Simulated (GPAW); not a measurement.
The system is SnSe2.

```xyz
3
Lattice="3.8110 0.0000 0.0000 -1.9055 3.3004 0.0000 0.0000 0.0000 6.1360" Properties=species:S:1:pos:R:3 pbc="T T T"
Sn    0.0000    0.0000    0.0000
Se    1.9055    1.1001    4.6081
Se    0.0000    2.2003    1.5279
```

| Item | Value |
| --- | --- |
| Program | GPAW 26.7.0 |
| Task | relaxation of cell and atoms |
| Functional | PBE |
| Dispersion | D3 |
| Potentials or basis | GPAW PAW data sets (gpaw-data 1.2.1) |
| Cutoff | 600 eV |
| Basis | pw |
| k mesh | 6 × 6 × 3 |
| Occupations | fermi-dirac, width 0.05 eV |
| Spin | no spin polarisation |

At the start: pressure 4.1 GPa; volume 25.73 Å³/atom.

Question: How do energy, volume and symmetry change on relaxing?

Answer: Over 14 steps the energy falls by 21.9 meV/atom and the volume is 26.87 Å³/atom (+4.5 %); space group P-3m1 (No. 164, to 0.05 Å).

Step by step:
| step | energy change (eV) | largest force (eV/Å) | pressure (GPa) | volume (Å³) |
| --- | --- | --- | --- | --- |
| 1 | 0.0000 | 0.7537 | 4.12 | 77.18 |
| 2 | -0.0305 | 0.5353 | 2.96 | 77.91 |
| 3 | -0.0651 | 0.0117 | 0.28 | 79.85 |
| 4 | -0.0653 | 0.0191 | 0.11 | 80.00 |
| 5 | -0.0653 | 0.0227 | 0.08 | 80.04 |
| 6 | -0.0654 | 0.0253 | -0.02 | 80.22 |
| 7 | -0.0655 | 0.0171 | -0.04 | 80.33 |
| 8 | -0.0655 | 0.0055 | -0.02 | 80.37 |
| 9 | -0.0655 | 0.0002 | 0.00 | 80.37 |
| 10 | -0.0656 | 0.0067 | 0.03 | 80.38 |
| 11 | -0.0656 | 0.0130 | 0.06 | 80.40 |
| 12 | -0.0657 | 0.0154 | 0.07 | 80.47 |
| 13 | -0.0656 | 0.0100 | 0.05 | 80.57 |
| 14 | -0.0656 | 0.0028 | 0.01 | 80.62 |

Final structure:
```xyz
3
Lattice="3.8538 0.0000 0.0000 -1.9269 3.3375 0.0000 0.0000 0.0000 6.2678" Properties=species:S:1:pos:R:3 pbc="T T T"
Sn    0.0000    0.0000    0.0000
Se    1.9269    1.1125    4.6785
Se    0.0000    2.2250    1.5894
```

Caveat: the real-space grid changes only in steps as the cell moves.

The PBE+D3 cell relaxation behind this (3 atoms in its input) took 3.8 min (wall time) on one thread of Arm Neoverse V1. The host was shared with other jobs.
